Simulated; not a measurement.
PaCl4 under changes of volume

One of the cells (26.774 Å³/atom); the others are scaled copies at fixed shape and fractional positions:

```xyz
10
Lattice="-4.2162 4.2162 3.7653 4.2162 -4.2162 3.7653 4.2162 4.2162 -3.7653" Properties=species:S:1:pos:R:3 pbc="T T T"
Pa    0.0000    4.2162    1.8826
Pa    0.0000    0.0000    0.0000
Cl    2.5888    0.0000    0.6024
Cl    4.2162    2.5888   -1.2802
Cl    5.8437    0.0000    0.6024
Cl    0.0000    1.6275    2.4851
Cl    2.5888    4.2162    1.2802
Cl    4.2162    1.6275    3.1628
Cl    1.6275    0.0000    5.0455
Cl    4.2162   -1.6275    3.1628
```

- Program: an electronic-structure code
- Functional: PBE
- Potentials or basis: built-in PAW
- Cutoff: 420 eV (not typed: the program's choice for these potentials)
- k mesh: 5 × 5 × 5
- Occupations: fermi-dirac, width 0.05 eV
- Spin: no spin polarisation

```csv
volume (Å³/atom),energy over the lowest point (meV/atom),pressure (GPa),largest force (eV/Å)
25.199,?,?,?
25.724,8.34,2.6,0.344
26.249,2.10,1.3,0.240
26.774,0.00,0.1,0.213
27.299,1.64,-1.0,0.268
27.824,6.66,-2.0,0.360
```

What does the run at 25.199 Å³/atom give?

Energy over the lowest point 19.18 meV/atom; pressure 4.1 GPa; largest force 0.487 eV/Å.

Worked out: A Birch-Murnaghan fit of order 3 (a polynomial in V^(-2/3)) to the other rows has its minimum at 26.80 Å³/atom with B0 = V·E''(V) = 58 GPa and B' = 4.2 at fixed shape and positions, which overstates the stiffness. It gives 19.17 meV/atom at 25.199 Å³/atom, against the run's 19.18, and -dE/dV = 4.1 GPa, against 4.1.

Energies are extrapolated to zero smearing.

Timing: 6 timed runs behind this (PBE single point; inputs of 10 atoms) took 5.4 to 8.5 s of wall time each (median 6 s), on 4 threads of Arm Neoverse V1. Launch command: `dft run input.yaml --threads 4 --pin off --max-ram 10240MiB --backend cpu --events-out ev --progress --plain --runs-dir out`. The hosts were shared with other jobs. The program was a development build.
